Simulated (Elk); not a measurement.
# Hf2Pd: Kohn–Sham core eigenvalues

```xyz
3
Lattice="-1.6330 1.6330 5.3859 1.6330 -1.6330 5.3859 1.6330 1.6330 -5.3859" Properties=species:S:1:pos:R:3 pbc="T T T"
Hf    0.0000    0.0000    7.0914
Hf    0.0000    0.0000    3.6804
Pd    0.0000    0.0000    0.0000
```

Atom numbers follow the list: Hf1, Hf2, Pd3.

The cell is the one relaxed in the Materials Project (mp-11454), not relaxed further here; entries there can be hypothetical.

Spin polarisation is left out, and whether a magnetic state lies lower isn't shown here.

The calculation used DFT, PBE, all-electron APW+lo, Dirac cores, scalar-relativistic bands (Elk 11.2.3 with local patches).

Settings: a Γ-centred 14×14×14 k mesh, Fermi–Dirac smearing of 0.0816 eV, R·Kmax = 8 on the mean sphere radius, lmax = 10, no spin polarisation; no run of a second program bears this one out, and levels, gaps and moments can depend on Elk's basis and start.

Levels are Kohn–Sham eigenvalues in eV below the Fermi level. Cores are solved by the Dirac equation on point nuclei, without Breit or QED terms; the bands are scalar-relativistic. These are initial-state values: measured binding energies are usually larger (except deep s levels of the heaviest atoms), while splittings and shifts carry over better.

Hf1 (sphere radius 2.59 bohr, 69.90 e inside): 1s 65197.1, 2s 11138.7, 2p1/2 10637.1, 2p3/2 9445.1, 3s 2534.1, 3p1/2 2311.9, 3p3/2 2056.4, 3d3/2 1680.91, 3d5/2 1625.20, 4s 506.51, 4p1/2 415.52, 4p3/2 357.06, 4d3/2 207.64, 4d5/2 196.94
Pd3 (sphere radius 2.41 bohr, 44.69 e inside): 1s 24153.2, 2s 3525.9, 2p1/2 3270.4, 2p3/2 3111.0, 3s 635.79, 3p1/2 534.99, 3p3/2 507.20, 3d3/2 328.78, 3d5/2 323.24

(1) What are the spin–orbit splittings of the core shells of Pd3?

Results:

(1) 2p 159.4 eV, 3p 27.8 eV, 3d 5.5 eV.

The Elk run behind this (3 atoms in its input) took 7 min on one thread (processor not recorded).
